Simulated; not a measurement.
How much do the gradients of CaBi2O4 depend on the method?

Cell: a Materials Project structure (computed, not necessarily an observed phase), atoms as given.

```cif
data_CaBi2O4
_symmetry_space_group_name_H-M 'R3m:H'
_symmetry_Int_Tables_number 160
_cell_length_a 7.0469
_cell_length_b 7.0469
_cell_length_c 17.2922
_cell_angle_alpha 90.000
_cell_angle_beta 90.000
_cell_angle_gamma 120.000
loop_
_atom_site_label
_atom_site_type_symbol
_atom_site_symmetry_multiplicity
_atom_site_Wyckoff_symbol
_atom_site_fract_x
_atom_site_fract_y
_atom_site_fract_z
Ca1 Ca 3 a 0.0000 0.0000 0.0021
Ca2 Ca 3 a 0.0000 0.0000 0.6253
Bi3 Bi 3 a 0.0000 0.0000 0.2477
Bi4 Bi 9 b 0.1692 0.8308 0.4567
O7 O 9 b 0.3138 0.1569 0.5403
O10 O 3 a 0.0000 0.0000 0.3789
O11 O 3 a 0.0000 0.0000 0.8663
O12 O 9 b 0.1529 0.8471 0.7129
```

One atom of each set is listed; the run and its k-mesh use a cell of 14 atoms with edges of 7.06, 7.06, 7.06 Å.

First run. The numbers come from a DFT calculation (PBE, plane waves and PAW, scalar-relativistic, 420 eV cutoff, Γ-centred 4×4×4 k-points, Fermi–Dirac smearing 0.02 eV).

```
site  V_zz (10²¹ V/m²)     η
 Ca1              0.20  0.00
 Ca2             -1.06  0.00
 Bi3              8.83  0.00
 Bi4             13.41  0.92
  O7              3.91  0.76
 O10              3.35  0.00
 O11             -0.42  0.00
 O12             -3.97  0.27
```

Second run. The same atoms and settings, except that spin–orbit coupling is included (fully relativistic PAW files).

**Question.** What does the second run give?

**Answer.** 

```tsv
site	V_zz	η	change of V_zz
Ca1	0.17	0.00	-0.03
Ca2	-1.06	0.00	0.00
Bi3	9.38	0.00	+0.55
Bi4	13.39	0.95	-0.02
O7	4.37	0.74	+0.46
O10	3.68	0.00	+0.33
O11	-0.58	0.00	-0.16
O12	-4.38	0.31	-0.41
```

The largest change of V_zz is on Bi3, from 8.83 to 9.38. In per cent, |V_zz| changes by 0 on Ca, 0 to +6 on Bi, +10 to +12 on O (all sites that start above 0.5).

Run times: of two timed runs behind this (inputs of 14 atoms), the shorter took 32 s of wall time and the longer 6.3 min, on one thread of Intel Xeon Platinum 8375C (Ice Lake). Launch command: `dft run input.yaml --threads 1 --pin off --max-ram 2560MiB --backend cpu --events-out ev --progress --plain --runs-dir out`. The hosts were shared, so the times are rough. The program was a development build.
